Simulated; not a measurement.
## CaCd: course of a relaxation

All numbers below come from DFT r2SCAN, scalar-relativistic, plane waves, PAW. Run with 500 eV cutoff, 12×12×12 k-mesh, Gaussian smearing of 0.10 eV, no spin polarisation.

What was changed: uniaxial strain along a, with b, c and atoms relaxed: -4.0 %.

Input:

```yaml
crystal:
  lattice:
    - [3.663702882, 0.0, 0.0]
    - [0.0, 3.8545207404, 0.0]
    - [0.0, 0.0, 3.8545207404]
  atoms:
    - { symbol: Ca, position: [0.0, 0.0, 0.0] }
    - { symbol: Cd, position: [0.5, 0.5, 0.5] }
basis:
  ecutwfc: 500
kpoints:
  mp_grid: { grid: [12, 12, 12] }
hamiltonian:
  xc: r2scan
scf:
  occupations: { method: gaussian, width: 0.1 }
output:
  forces: true
  stress: true
  eigenvalues: true
relax:
  adjacent_minimum: "off"
  f_tol: 0.008
  max_steps: 40
  cell: { stress_tol: 0.05, fix: [a, angles] }
```

F is the free energy. Steps run on the plane waves of an earlier cell, but the last one, and at times one on the way, on a freshly chosen basis, so a repeated geometry can differ a little in energy. The held parts of the cell keep their stress, so P needn't end at zero.

Steps:

```tsv
step	F − F(1) (eV)	largest force component (eV/Å)	V (Å³/atom)	P (GPa)
1	0.0000	0.000	27.216	0.82
2	-0.0003	0.000	27.387	0.59
3	-0.0003	0.000	27.437	0.52
4	-0.0005	0.000	27.437	0.52
```

Relaxed structure:

```yaml
crystal:
  lattice:
    - [3.66370, 0.00000, 0.00000]
    - [0.00000, 3.87012, 0.00000]
    - [0.00000, 0.00000, 3.87012]
  atoms:
    - { symbol: Ca, position: [0.00000, 0.00000, 0.00000] }
    - { symbol: Cd, position: [0.50000, 0.50000, 0.50000] }
```

The structure is tetragonal, space group P4/mmm (No. 123). The conventional cell has a = 3.870 Å, b = 3.870 Å, c = 3.664 Å, α = 90.00°, β = 90.00°, γ = 90.00°. Ca (site symmetry 4/mmm) is surrounded by 8 Cd at 3.29 Å and 2 Ca at 3.66 Å. Cd (site symmetry 4/mmm) has 8 Ca at 3.29 Å and 2 Cd at 3.66 Å as nearest neighbours.

The run converged. The run took of the order of 70 core-seconds.